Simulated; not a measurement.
**Sr₂GeO₄: Field gradients at the nuclei**

The cell is a computed structure from the Materials Project (it need not be an observed phase), taken as it stands.

```
CELL_PARAMETERS angstrom
5.84894 0.00000 0.00000
0.00000 7.22580 0.00000
-5.03916 0.00000 9.90130
ATOMIC_POSITIONS crystal
Sr 0.29952 0.34703 0.57099
Sr 0.70048 0.84703 0.92901
Sr 0.70048 0.65297 0.42901
Sr 0.29952 0.15297 0.07099
Sr 0.01962 0.99700 0.30029
Sr 0.98038 0.49700 0.19971
Sr 0.98038 0.00300 0.69971
Sr 0.01962 0.50300 0.80029
Ge 0.34724 0.78328 0.58245
Ge 0.65276 0.28328 0.91755
Ge 0.65276 0.21672 0.41755
Ge 0.34724 0.71672 0.08245
O 0.27615 0.01813 0.56088
O 0.72385 0.51813 0.93912
O 0.72385 0.98187 0.43912
O 0.27615 0.48187 0.06088
O 0.26445 0.66992 0.42575
O 0.73555 0.16992 0.07425
O 0.73555 0.33008 0.57425
O 0.26445 0.83008 0.92575
O 0.14377 0.67041 0.63870
O 0.85623 0.17041 0.86130
O 0.85623 0.32959 0.36130
O 0.14377 0.82959 0.13870
O 0.67372 0.74743 0.69254
O 0.32628 0.24743 0.80746
O 0.32628 0.25257 0.30746
O 0.67372 0.75257 0.19254
```

Atom numbers follow the list; atoms alike are taken as one site, whose name carries the number of the first.

The numbers come from a DFT calculation (PBE, plane waves and PAW, scalar-relativistic, 420 eV cutoff, Γ-centred 4×3×2 k-points, Fermi–Dirac smearing 0.02 eV).

V_zz is the principal component of the electric field gradient with the largest magnitude, η = (V_xx − V_yy)/V_zz and C_Q = eQV_zz/h. Directions are in the Cartesian axes of the cell vectors above, for the atom listed; none is given where the gradient is under 0.02 or η is above 0.95.

| site | first atom | first shell | V_zz (10²¹ V/m²) | η | direction of V_zz (x, y, z) |
| --- | --- | --- | --- | --- | --- |
| Sr1 | 1 | 6 O at 2.38–2.79 Å; also 1 O at 3.08 Å | -5.81 | 0.56 | -0.28 0.93 -0.25 |
| Sr5 | 5 | 8 O at 2.53–2.79 Å | 4.67 | 0.84 | 0.72 -0.59 0.38 |
| Ge | 9 | 4 O at 1.74–1.78 Å | 3.59 | 0.59 | -0.54 -0.01 0.84 |
| O13 | 13 | 1 Ge at 1.74 Å; also 3 Sr at 2.38–2.79 Å | 8.81 | 0.29 | -0.18 0.97 -0.14 |
| O17 | 17 | 1 Ge at 1.78 Å; also 4 Sr at 2.54–2.79 Å | 7.74 | 0.23 | -0.12 0.51 0.85 |
| O21 | 21 | 1 Ge at 1.77 Å; also 4 Sr at 2.53–2.78 Å | 7.81 | 0.17 | 0.84 0.49 -0.21 |
| O25 | 25 | 1 Ge at 1.76 Å; also 4 Sr at 2.54–3.08 Å | 8.24 | 0.25 | 0.77 -0.11 0.63 |

At O13, O17, O21 and O25 V_zz points along its bond to Ge (within 7°) in each case.

The largest force is 0.5 eV/Å, so the atoms aren't at the calculated equilibrium and relaxing them would move these values. Without spin–orbit coupling (the program notes it for Sr) the gradients can shift by some per cent, and by up to a factor of two, as the program warns.

The run took 99 s of wall time (98 s of CPU time) and 1 GiB at its peak, on 1 thread of Intel Xeon Platinum 8488C (Sapphire Rapids) (x86_64; 48 cores open to the job, memory cap 2.5 GiB, no GPU), a shared host with a load of 0.9 a core.
